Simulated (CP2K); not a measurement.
**MnSe under changes of volume**

One of the cells (20.443 Å³/atom); the others are scaled copies at fixed shape and fractional positions:

```xyz
2
Lattice="3.8669 0.0000 0.0000 1.9334 3.3488 0.0000 1.9334 1.1163 3.1573" Properties=species:S:1:pos:R:3 pbc="T T T"
Se    3.8669    2.2325    1.5786
Mn    0.0000    0.0000    0.0000
```

The cell is a database's computed one.

```yaml
Program: CP2K 2026.2
Functional: r2SCAN
Potentials_or_basis: POTENTIAL_UZH Se GTH-SCAN-q6, Mn GTH-SCAN-q15; TZVP-MOLOPT-SCAN-GTH, TZVP-MOLOPT-SR-GTH basis
Density_cutoff: 10204 eV
k_mesh: 8 × 8 × 8
Occupations: fermi-dirac, width 0.0259 eV
Spin: collinear spin, ferromagnetic start
Starting_moments: "[0.0, 4.0] μB"
```

| volume (Å³/atom) | energy over the lowest point (meV/atom) | pressure (GPa) |
| --- | --- | --- |
| 19.216 | 22.74 | 5.7 |
| 19.625 | ? | ? |
| 20.034 | 3.25 | 2.0 |
| 20.443 | 0.21 | 0.4 |
| 20.851 | 0.00 | -1.1 |
| 21.260 | 4.59 | -2.5 |
| 21.669 | 12.40 | -3.6 |

Question: What does the run at 19.625 Å³/atom give?

Answer: Energy over the lowest point 10.66 meV/atom; pressure 3.8 GPa.

Worked out: A Birch-Murnaghan fit of order 3 (a polynomial in V^(-2/3)) to the other rows has its minimum at 20.60 Å³/atom with B0 = V·E''(V) = 77 GPa (rough, since the energies scatter). It gives 10.99 meV/atom at 19.625 Å³/atom, against the run's 10.66, and -dE/dV = 3.8 GPa, against 3.8.

Energies are extrapolated to zero smearing.

Caveats: the basis of atomic orbitals isn't converged, which shifts pressures, moduli and gaps; a cell with one magnetic atom can't hold antiferromagnetic order, which such compounds often take.

Run times: 7 timed runs behind this (r2SCAN single point; inputs of 2 atoms) took 1.9 to 2.2 min of wall time each (median 2.1 min), on 2 threads of Arm Neoverse N1. Launch command: `OMP_NUM_THREADS=2 cp2k.psmp -i mnse_eos.inp -o mnse_eos.out`. The hosts were shared, so the times are rough.
